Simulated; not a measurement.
**Two states of CrF₃**

```
Cr F
1.0
     2.35587    1.36016    4.39965
    -2.35587    1.36016    4.39965
     0.00000   -2.72033    4.39965
Cr F
2 6
Cartesian
  0.0000 0.0000 0.0000
  0.0000 0.0000 6.5995
  0.7134 1.3602 7.6994
  -1.5346 -0.0623 7.6994
  0.8213 -1.2979 7.6994
  -0.7134 -1.3602 5.4996
  1.5346 0.0623 5.4996
  -0.8213 1.2979 5.4996
```

The numbers come from plane-wave PAW DFT: r2SCAN, with U_eff = 1.02 eV on Cr d (all-electron-ortho-atomic projectors), 500 eV, 5×5×5 Γ-centred k points, tetrahedron occupations. Nothing was relaxed.

State A: Cr1 down, Cr2 up (collinear spin). State B: Cr1 up, Cr2 up (collinear spin).

Q: Which state is lower, and how do they differ?

A: State A is lower by 1.1 meV an atom at zero smearing.

```
state  free energy (meV/atom)  largest moment in a small sphere (μB)  net moment (μB/cell)  gap on mesh (eV)  pressure (GPa)  largest force (eV/Å)
    A                     0.0                                   2.37                  0.00              3.69             7.4                  0.12
    B                     1.1                                   2.40                  6.00              3.04             7.7                  0.17
```

Origin: a database entry at a rescaled volume. Caveats: empty levels are not fully converged; an odd or shifted mesh can miss the band edges, so this level's true gap may be smaller; forces and stress under tetrahedra may miss the slope of the energy.

Cost: of two timed runs behind this (inputs of 8 atoms), the shorter took 87 s of wall time and the longer 5.1 min, on one thread (processor not recorded). The program was a development build.
